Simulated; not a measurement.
Clean, relaxed (110) surface of Ni, space group Fm-3m (No. 225) (top face towards +c; atoms held fixed, by place in the list: 1, 2, 3):

```yaml
crystal:
  lattice:
    - [2.44882, 0.00000, 0.00000]
    - [0.00000, 3.46315, 0.00000]
    - [0.00000, 0.00000, 23.12204]
  atoms:
    - { symbol: Ni, position: [0.50000, 0.50000, 0.36761] }
    - { symbol: Ni, position: [0.00000, 0.00000, 0.42057] }
    - { symbol: Ni, position: [0.50000, 0.50000, 0.47352] }
    - { symbol: Ni, position: [0.00000, 0.00000, 0.52640] }
    - { symbol: Ni, position: [0.50000, 0.50000, 0.58035] }
    - { symbol: Ni, position: [0.00000, 0.00000, 0.62800] }
```

Method: DFT PBEsol, scalar-relativistic, plane waves, PAW. Cutoff 420 eV; k points 12×8×1 on the computed 6-atom cell (Γ-centred); Gaussian smearing, width 0.10 eV; collinear spin from starting moments 0.73 0.73 0.73 0.73 0.73 0.73 μB. The cell repeats along c with a dipole correction in the vacuum.

E_ads counts from the clean slab and the free adsorbate (spin-polarised where it has unpaired electrons); negative means bound. With the adsorbate the cell is lengthened along c to keep the vacuum.

Question: C (atom) is put on the top face (one adsorbate per 8.5 Å²) at each of these sites and relaxed. Order them from strongest to weakest binding.
A. bridge (Ni-Ni) at (0.00, 0.50)
B. top (Ni) at (0.00, 0.00)

Answer: A (-7.29 eV), B (-4.86 eV).

Each end is the local minimum or symmetric point that its start leads to. The slab is only 6.1 Å thick, so the energies aren't converged with thickness.

For at least one of the starts the bottom face's work function also shifts by over 0.1 eV: the slab is too thin to screen the adsorbate, so the work functions aren't converged with thickness.

Wall-clock times, where recorded: PBEsol cell relaxation, 12 s on 2 threads; PBEsol single point, 86 s on 4 threads; PBEsol relaxation (3 runs, 6 to 7 atoms), 4.9 to 7.5 min each on 2 threads. They ran on Arm Neoverse V2 or Intel Xeon Platinum 8488C (Sapphire Rapids), where recorded. Launch command of the longest: `dft run input.yaml --threads 2 --pin off --max-ram 5120MiB --backend cpu --events-out ev --progress --plain --runs-dir out`. This isn't a like-for-like benchmark. Some hosts were shared, and the program was a development build.
